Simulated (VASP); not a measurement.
Write the native input for VASP 6.6.1 that does the following.

```
Task                   : relaxation of cell and atoms
Functional             : PBE
Potentials or basis    : VASP PAW PBE potentials, release 64 (Ca_sv, Ni, H)
Cutoff                 : 600 eV
k mesh                 : 10 × 10 × 10
Occupations            : gaussian, width 0.1 eV
Spin                   : no spin polarisation
Dipole correction      : no
Further INCAR settings : ALGO = Fast; EDIFF = 1e-07; IBRION = 2; EDIFFG = -0.01; NSW = 100; ISIF = 3
```

The structure of CaNiH3 lies in POSCAR:

```
CaNiH3
1.0
    3.5042653100      0.0000000000      0.0000000000
    0.0000000000      3.5042653100      0.0000000000
    0.0000000000      0.0000000000      3.5042653100
Ca Ni H
1 1 3
Direct
    0.5000000000      0.5000000000      0.5000000000
    0.0000000000      0.0000000000      0.0000000000
    0.5000000000      0.0000000000      0.0000000000
    0.0000000000      0.5000000000      0.0000000000
    0.0000000000      0.0000000000      0.5000000000
```

The cell comes from a database or a generator and needn't be the stable form of this composition.

The input as run:

INCAR

```
SYSTEM = CaNiH3
PREC     = Accurate       ! precision mode
ENCUT    = 600            ! plane-wave cutoff, eV
EDIFF    = 1E-7           ! SCF threshold, eV
ISMEAR   = 0              ! smearing method
SIGMA    = 0.1            ! smearing width, eV
LREAL    = .FALSE.        ! projectors in reciprocal space
LASPH    = .TRUE.         ! aspherical terms in the spheres
NELM     = 100            ! most SCF steps
ALGO     = Fast           ! electronic algorithm
ISIF     = 3              ! what is computed and relaxed
LWAVE    = .FALSE.        ! write WAVECAR
LCHARG   = .FALSE.        ! write CHGCAR
GGA      = PE             ! functional
IBRION   = 2              ! ionic algorithm
NSW      = 100            ! ionic steps
EDIFFG   = -0.01          ! ionic threshold
```

KPOINTS

```
Automatic mesh
0
G
  10 10 10
  0 0 0
```

Potentials or basis: VASP PAW PBE potentials, release 64 (Ca_sv, Ni, H).

Launch:

```sh
$ cat potpaw_PBE.64/Ca_sv/POTCAR potpaw_PBE.64/Ni/POTCAR potpaw_PBE.64/H/POTCAR > POTCAR
$ mpirun -np 1 vasp_std > vasp.out
```

Results of the run:

```yaml
Relaxed_volume: 8.79 Å³/atom
Relaxed_cell: a = 3.529 Å, b = 3.529 Å, c = 3.529 Å, α = 90.00°, β = 90.00°, γ = 90.00°
Space_group_after_relaxing_to_0.05_Å: Pm-3m (No. 221)
Energy_gained_by_relaxing: 1.2 meV/atom
Ionic_steps: 3
Pressure_after_relaxing: 0.0 GPa
Band_gap_on_the_k_mesh: none (metal or under the smearing width)
```

Wall time 3.4 min on 1 thread of AMD EPYC 7R43 64-Core Processor (Zen 3), on a shared host, peak memory 0.16 GiB.
